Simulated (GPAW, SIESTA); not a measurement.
Given: the input of a run of SIESTA 5.4.2 on Ti2AlC. The cell comes from a database or a generator and needn't be the stable form of this composition.

Ti2AlC.fdf

```
SystemName                      Ti2AlC
SystemLabel                     Ti2AlC
NumberOfSpecies                 3
NumberOfAtoms                   8
%block ChemicalSpeciesLabel
  1  22 Ti
  2  13 Al
  3   6 C
%endblock ChemicalSpeciesLabel

LatticeConstant                 1.0 Ang
%block LatticeVectors
     3.0574483753     0.0000000000     0.0000000000
    -1.5287241877     2.6478279638     0.0000000000
     0.0000000000     0.0000000000    13.6859801900
%endblock LatticeVectors
AtomicCoordinatesFormat         Fractional
%block AtomicCoordinatesAndAtomicSpecies
     0.3333333333     0.6666666667     0.4159868900  1  Ti
     0.6666666667     0.3333333333     0.9159868900  1  Ti
     0.6666666667     0.3333333333     0.5840131100  1  Ti
     0.3333333333     0.6666666667     0.0840131100  1  Ti
     0.6666666667     0.3333333333     0.2500000000  2  Al
     0.3333333333     0.6666666667     0.7500000000  2  Al
     0.0000000000     0.0000000000     0.5000000000  3  C
     0.0000000000     0.0000000000     0.0000000000  3  C
%endblock AtomicCoordinatesAndAtomicSpecies

%block kgrid.MonkhorstPack
   10   0   0  0.0
    0  10   0  0.0
    0   0   2  0.0
%endblock kgrid.MonkhorstPack
XC.Functional                   GGA
XC.Authors                      PBEsol
PAO.BasisSize                   DZP
PAO.EnergyShift                 0.003 Ry
Mesh.Cutoff                     800 Ry
OccupationFunction              FD
ElectronicTemperature           0.05 eV
MaxSCFIterations                120
SCF.MustConverge                false
SCF.Mixer.Method                Pulay
SCF.Mixer.Weight                0.25
SCF.Mixer.History               8
SCF.DM.Tolerance                5.0e-05
SCF.H.Tolerance                 1.0e-03 eV
WriteForces                     true
Charge.Mulliken                 end
Charge.Hirshfeld                end
Charge.Voronoi                  end
SaveRho                         true
SaveElectrostaticPotential      true
%block PAO.Basis
  Ti 5
  n=3 0 2
    3.151 0.000
  n=4 0 2
    8.703 0.000
  n=3 1 2
    3.568 0.000
  n=4 1 1
    8.703
  n=3 2 2
    6.267 0.000
%endblock PAO.Basis
```

Potentials or basis: PseudoDojo 0.4 standard (PBEsol files), converted to PSML, two zetas on semicore shells, DZP (energy shift 0.003 Ry; two zetas on semicore shells).

Run with:

```sh
$ siesta Ti2AlC.fdf > Ti2AlC.out 2>&1
```

Task: Set up the same calculation for GPAW 26.7.0 (ASE script). Potentials or basis there: PAW data sets generated for this functional, cutoff 800 eV.

Result: As run (cutoffs and basis follow the program's own potentials, and thresholds, step limits or extra output files can differ):

The input run.py:

```python
from ase import Atoms
from ase.dft.bandgap import bandgap
from ase.io import write
from ase.units import Bohr, GPa
from gpaw import GPAW, PW, setup_paths
from gpaw.elf import elf_from_dft_calculation

setup_paths.insert(0, '.')

atoms = Atoms(['Ti', 'Ti', 'Ti', 'Ti', 'Al', 'Al', 'C', 'C'],
              cell=[[3.0574483753, 0.0, 0.0],
                    [-1.5287241877, 2.6478279638, 0.0],
                    [0.0, 0.0, 13.68598019]],
              scaled_positions=[[0.3333333333, 0.6666666667, 0.41598689],
                                [0.6666666667, 0.3333333333, 0.91598689],
                                [0.6666666667, 0.3333333333, 0.58401311],
                                [0.3333333333, 0.6666666667, 0.08401311],
                                [0.6666666667, 0.3333333333, 0.25],
                                [0.3333333333, 0.6666666667, 0.75],
                                [0.0, 0.0, 0.5],
                                [0.0, 0.0, 0.0]],
              pbc=True)

calc = GPAW(mode=PW(800),
            xc='PBEsol',
            kpts={'size': (10, 10, 2), 'gamma': True},
            occupations={'name': 'fermi-dirac', 'width': 0.05},
            nbands=57,
            convergence={'density': 1e-05, 'energy': 1e-05},
            maxiter=150,
            txt='gpaw.txt')
atoms.calc = calc
energy = atoms.get_potential_energy()
forces = atoms.get_forces()
stress = atoms.get_stress()
calc.write('gs.gpw')
write('result.traj', atoms)
print(f'Energy: {energy:.6f} eV')
print('Forces (eV/A):')
print(forces.round(4))
print('Stress (GPa):', (stress / GPa).round(3))
print('Fermi level:', round(calc.get_fermi_level(), 4), 'eV')
print(f'Gap: {bandgap(calc)[0]:.4f} eV, direct: {bandgap(calc, direct=True)[0]:.4f} eV')

# fields on the real-space grid
write('density.cube', atoms, data=calc.get_pseudo_density() * Bohr**3)
write('potential.cube', atoms, data=calc.get_electrostatic_potential())
write('elf.cube', atoms, data=elf_from_dft_calculation(calc).data)
```

Potentials or basis: PAW data sets generated in the run's folder for this functional, pw.

Run with:

```sh
$ gpaw-setup -f PBEsol Al C Ti
$ OMP_NUM_THREADS=1 python run.py
```

Both were run:

|  | SIESTA | GPAW |
| --- | --- | --- |
| Pressure | -2.5 GPa | -2.8 GPa |
| Largest force | 0.233 eV/Å | 0.280 eV/Å |

Pressure is positive in compression.

Wall times with 8 atoms in the input: PBEsol single point in GPAW, 2.9 min, on one thread of Arm Neoverse V2. The times give a sense of scale. The hosts were shared, so the times are rough.
